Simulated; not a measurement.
Ti3Nb:

```
CELL_PARAMETERS angstrom
-1.97757 1.97757 4.49151
1.97757 -1.97757 4.49151
1.97757 1.97757 -4.49151
ATOMIC_POSITIONS crystal
Nb 0.00000 0.00000 0.00000
Ti 0.50000 0.50000 0.00000
Ti 0.25000 0.75000 0.50000
Ti 0.75000 0.25000 0.50000
```

The cell comes from a database or a generator and needn't be the stable form of this composition.

A run of the program on this cell left the log below. Logs are shortened: lines on timing, memory, paths and dates and some standing lists are left out, and cuts for length are marked.

```text
Warning: RAYON_NUM_THREADS=2 ignored (pool sized by the plan → 2); use --threads N
Engine: dft, x86_64-unknown-linux-gnu
Pseudopotentials: kind: paw
Pseudopotential: Nb, paw, valence charge 13, recommended cutoff 500 eV (meta_gga), Nb.paw
Pseudopotential: Ti, paw, valence charge 12, recommended cutoff 500 eV (meta_gga), Ti.paw
Functional definition: r2SCAN
  parameter k0 = 0.174
  parameter k1 = 0.065
  parameter a1 = 4.9479
  exchange = r2scan_x(k0 = k0, k1 = k1, a1 = a1)
  correlation = r2scan_c
Crystal: 4 atoms, lattice volume = 70.261 Å³
Basis set: ecut = 500 eV, 1761 PW (Γ), exchange–correlation on 160×160×160 points (64 copies of the dense FFT grid, shifted against one another)
Bands: 30, of which v1, the nominal top of the filled ones, is band 25 counted from 1 (24 counted from 0)
Symmetry: 16 space group operations
Space group: I4/mmm (ITA 139), of the structure as read, at distance tolerance 4.1e-5 Å
k-points: 75 of 729
Non-local potential: Nb, projectors of the file, l = 0: 3, l = 1: 2, l = 2: 2, l = 3: 1
Non-local potential: Ti, projectors of the file, l = 0: 3, l = 1: 2, l = 2: 3, l = 3: 1
PAW form: soft (Blöchl's): semilocal exchange-correlation on the pseudo side does not see the compensation charge
PAW frozen core: Nb, regenerated for the run's functional (the file was generated under x = pbe(κ = 0.804, μ = 0.2195149727645171), c = pbe(β = 0.06672455060314922))
PAW frozen core: Ti, regenerated for the run's functional (the file was generated under x = pbe(κ = 0.804, μ = 0.2195149727645171), c = pbe(β = 0.06672455060314922))
PAW one-centre angular grid: Nb, 590 points (default); XC on 160 Gauss nodes
PAW one-centre angular grid: Ti, 590 points (default); XC on 160 Gauss nodes
Initial density: superposition of atomic densities (neutral atoms: chi_scale 0, normalization atom), corrected by the library's trained network
Initial wavefunctions: pseudopotential atomic-orbital guess
[... 94 lines left out ...]
  E_hartree    = 1206.268358
  E_xc         = -448.057841
  E_vxc        = -634.770584  (∫ρ·V_xc dr)
  E_paw        = -6260.413707  (= ΣΔE_a)
  E_vpaw       = -648.538019  (= ΣTr[D̂ρ^β])
  E_aug_tail   = 0.000284  (compensation charges beyond the density's cutoff)
  E_vtau       = 42.355588  (kinetic-family band-sum trace: ∫τ·v_τ [+ j·A + Jᵃ·Aᵃ] dr)
  E_ewald      = -4812.065142
  E_core_change = -0.952802  (= ΣΔE_core)
  E_smearing   = -0.050594  (= −TS)
  E_closure    = -0.000000  (closes the sum)
  Σ components = -12076.409296   (vs F -12076.409296, Δ=0.00e0)
--- Forces (eV/Å), atoms counted from 1 ---
  atom   1  Nb    -0.00000000     0.00000000    -0.00000000
  atom   2  Ti    -0.00000000     0.00000000    -0.00000000
  atom   3  Ti     0.00000000     0.00000000     0.00000000
  atom   4  Ti     0.00000000    -0.00000000     0.00000000
  max |Σ_I F_I| component: 3.47e-18 eV/Å
--- Stress (GPa, compression-positive) ---
        0.015796       0.000000       0.000000
        0.000000       0.015796       0.000000
       -0.000000      -0.000000      -0.020336
  P = ⅓ Tr σ = 0.0038 GPa (0.038 kbar)
--- Band table (eV; the first three rows and the last of 75) ---
  k-point 0: bands = ["-44.5605", "-44.4164", "-44.4070", "-41.5642", "-19.9167", "-19.9167", "-19.9029", "-19.6993", "-19.6993", "-19.5995", "-19.4709", "-19.4709", "-19.4319", "-16.9234", "-16.9234", "-16.8927", "8.0183", "11.3909", "11.9140", "12.4227", "12.6694", "13.7432", "13.7432", "14.2988", "14.2988", "14.7138", "15.8061", "15.8061", "16.2577", "16.5981"]
  k-point 1: bands = ["-44.5518", "-44.4237", "-44.4074", "-41.5649", "-19.9418", "-19.8728", "-19.8615", "-19.7343", "-19.6897", "-19.5773", "-19.5271", "-19.4651", "-19.4363", "-16.9508", "-16.9229", "-16.8945", "8.3319", "11.6389", "12.1656", "12.5986", "12.8448", "13.3525", "13.9095", "13.9590", "14.4826", "14.8764", "15.4924", "15.6492", "15.9036", "16.6922"]
  k-point 2: bands = ["-44.5290", "-44.4420", "-44.4093", "-41.5660", "-19.9839", "-19.8132", "-19.7980", "-19.7236", "-19.7199", "-19.6308", "-19.5438", "-19.4524", "-19.4521", "-16.9899", "-16.9212", "-16.8992", "9.2032", "12.2384", "12.5551", "12.8850", "12.8917", "13.2789", "13.3453", "14.2777", "14.8672", "14.9227", "14.9822", "15.1651", "16.1870", "16.2808"]
  k-point 74: bands = ["-44.5390", "-44.4239", "-44.4198", "-41.5664", "-19.9579", "-19.9569", "-19.7296", "-19.6346", "-19.6279", "-19.6087", "-19.5956", "-19.4920", "-19.4789", "-16.9321", "-16.9280", "-16.9245", "10.2164", "10.3977", "11.2484", "11.7408", "12.3369", "12.3565", "13.1961", "13.8132", "14.8671", "15.0882", "16.8733", "17.0066", "17.1082", "17.2007"]
--- Relaxed structure (5 steps of the walk, 4 accepted, 1 SCFs on fresh bases) ---
  F+E_penalty+E_count = -12076.40929596 eV   max|allowed force component| = 3.036e-18 eV/Å   (the final SCF, on the basis selected at the relaxed cell)
  cell:  # Å, volume = 69.8679 Å³
    - [-1.9823611247898973, 1.9823611247898973, 4.444796384597389]
    - [1.9823611247898973, -1.9823611247898973, 4.444796384597389]
    - [1.9823611247898973, 1.9823611247898973, -4.444796384597389]
  atoms:
    - { symbol: Nb, position: [-5.3599153925984047e-36, -1.905519603887887e-35, -1.3695280646280464e-35] }
    - { symbol: Ti, position: [0.49999999999999994, 0.49999999999999994, -1.1836403944013089e-35] }
    - { symbol: Ti, position: [0.25, 0.7499999999999999, 0.49999999999999994] }
    - { symbol: Ti, position: [0.7499999999999999, 0.25, 0.49999999999999994] }
```

Task: What input gives this log?

Result: Relaxation of cell and atoms with r2SCAN, no spin polarisation. The files as run (others can give the same):

input.yaml
```yaml
crystal:
  lattice:
    - [-1.977571, 1.977571, 4.491512]
    - [1.977571, -1.977571, 4.491512]
    - [1.977571, 1.977571, -4.491512]
  atoms:
    - { symbol: Nb, position: [0.0, 0.0, 0.0] }
    - { symbol: Ti, position: [0.5, 0.5, 0.0] }
    - { symbol: Ti, position: [0.25, 0.75, 0.5] }
    - { symbol: Ti, position: [0.75, 0.25, 0.5] }
hamiltonian:
  xc: r2scan
  pseudopotentials: { kind: paw }
kpoints:
  mp_grid: { grid: [9, 9, 9] }
scf:
  occupations: { method: fermi_dirac, width: 0.05 }
output:
  forces: true
  stress: true
  eigenvalues: true
relax:
  f_tol: 0.01
  max_steps: 40
  cell: { stress_tol: 0.05 }
```

Potentials or basis: built-in PAW.
Command:
```sh
$ dft run input.yaml --threads 2 --pin off --max-ram 5632MiB --backend cpu --events-out ev --progress --plain --runs-dir out
```

Caveat: the plane-wave basis is chosen anew once the cell has moved, so the energies of steps on either side of that aren't comparable; the PAW data sets come from PBE, with cores solved anew for the run's functional, which leaves a small shift of forces and pressure.

Cost: the r2SCAN cell relaxation behind this (4 atoms in its input) took 69 s of wall time on 2 threads of Intel Xeon Platinum 8259CL (Skylake/Cascade Lake), with a peak memory of 0.84 GiB. The host was shared with other jobs. The program was a development build.
